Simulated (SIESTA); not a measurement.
Wanted: the native input for a SIESTA 5.4.2 run.

```yaml
Task: band structure
Functional: PBE
Potentials_or_basis: PseudoDojo 0.4 standard (PBE files)
Basis: TZDP (energy shift 0.002 Ry)
Grid_cutoff: 800 Ry
Energy_shift: 0.002 Ry
k_mesh: 6 × 6 × 6
Occupations: fermi-dirac, width 0.05 eV
Spin: collinear spin, ferromagnetic start
Starting_moments: "[1.0, 1.0, 1.0, 0.0, 0.0, 0.0] μB"
```

Crystal: NiS (Millerite).

```xyz
6
Lattice="4.8095 2.7768 1.0500 -4.8095 2.7768 1.0500 0.0000 -5.5535 1.0500" Properties=species:S:1:pos:R:3 pbc="T T T"
Ni    1.2670    0.7315    0.2772
Ni    0.0000   -1.4630    0.2772
Ni   -1.2670    0.7315    0.2772
S    -1.6218   -0.9363    1.9416
S     0.0000    1.8727    1.9416
S     1.6218   -0.9363    1.9416
```

One way to write it, as run:

NiS.fdf

```
SystemName                      Millerite
SystemLabel                     NiS
NumberOfSpecies                 2
NumberOfAtoms                   6
%block ChemicalSpeciesLabel
  1  28 Ni
  2  16 S
%endblock ChemicalSpeciesLabel

LatticeConstant                 1.0 Ang
%block LatticeVectors
     4.8095000000     2.7767661197     1.0499666667
    -4.8095000000     2.7767661197     1.0499666667
     0.0000000000    -5.5535322393     1.0499666667
%endblock LatticeVectors
AtomicCoordinatesFormat         Fractional
%block AtomicCoordinatesAndAtomicSpecies
     0.2636200000     0.0001900000     0.0001900000  1  Ni
     0.0001900000     0.0001900000     0.2636200000  1  Ni
     0.0001900000     0.2636200000     0.0001900000  1  Ni
     0.3916000000     0.7288000000     0.7288000000  2  S
     0.7288000000     0.7288000000     0.3916000000  2  S
     0.7288000000     0.3916000000     0.7288000000  2  S
%endblock AtomicCoordinatesAndAtomicSpecies

%block kgrid.MonkhorstPack
    6   0   0  0.0
    0   6   0  0.0
    0   0   6  0.0
%endblock kgrid.MonkhorstPack
XC.Functional                   GGA
XC.Authors                      PBE
PAO.BasisSize                   TZDP
PAO.EnergyShift                 0.002 Ry
Mesh.Cutoff                     800 Ry
Spin                            polarized
%block DM.InitSpin
    1   1.000
    2   1.000
    3   1.000
    4   0.000
    5   0.000
    6   0.000
%endblock DM.InitSpin
OccupationFunction              FD
ElectronicTemperature           0.05 eV
MaxSCFIterations                200
SCF.MustConverge                false
SCF.Mixer.Method                Pulay
SCF.Mixer.Weight                0.1
SCF.Mixer.History               10
SCF.DM.Tolerance                5.0e-05
SCF.H.Tolerance                 1.0e-03 eV
WriteForces                     true
Charge.Mulliken                 end
Charge.Hirshfeld                end
Charge.Voronoi                  end
SaveRho                         true
SaveElectrostaticPotential      true
BandLinesScale                  ReciprocalLatticeVectors
%block BandLines
    1    0.000000   0.000000   0.000000  \Gamma
    9    0.345248  -0.654752   0.345248  P
   11    0.500000  -0.500000   0.500000  Z
    9    0.190497   0.190497   0.190497  Q
   14    0.000000   0.000000   0.000000  \Gamma
    8    0.500000  -0.500000   0.000000  F
    5    0.654752  -0.345248  -0.345248  P1
   11    0.809503  -0.190497  -0.190497  Q1
    5    0.500000   0.000000   0.000000  L
    8    0.500000  -0.500000   0.500000  Z
%endblock BandLines
%block PAO.PolarizationScheme
  Ni non-perturbative
  S non-perturbative
%endblock PAO.PolarizationScheme
```

Potentials or basis: PseudoDojo 0.4 standard (PBE files), TZDP (energy shift 0.002 Ry).

Run with:

```sh
$ siesta NiS.fdf > NiS.out 2>&1
```

Results of the run:

```json
{
 "Pressure": "0.3 GPa",
 "Largest force": "0.142 eV/Å",
 "Band gap on the k mesh": "none (metal or under the smearing width)",
 "Net moment": "0.00 μB per cell",
 "Hirshfeld charges": "Ni +0.08; S -0.08 e",
 "Voronoi charges": "Ni +0.09; S -0.09 e"
}
```

Caveat: Mulliken charges of long-ranged orbitals can have an unphysical sign; semicore shells carry a single zeta, which can move pressures by several GPa and volumes by a few percent; the basis of atomic orbitals isn't converged, which shifts pressures, moduli and gaps.

Wall time 13 min on 1 thread of Arm Neoverse V1, with other jobs on the host, peak memory 0.97 GiB.
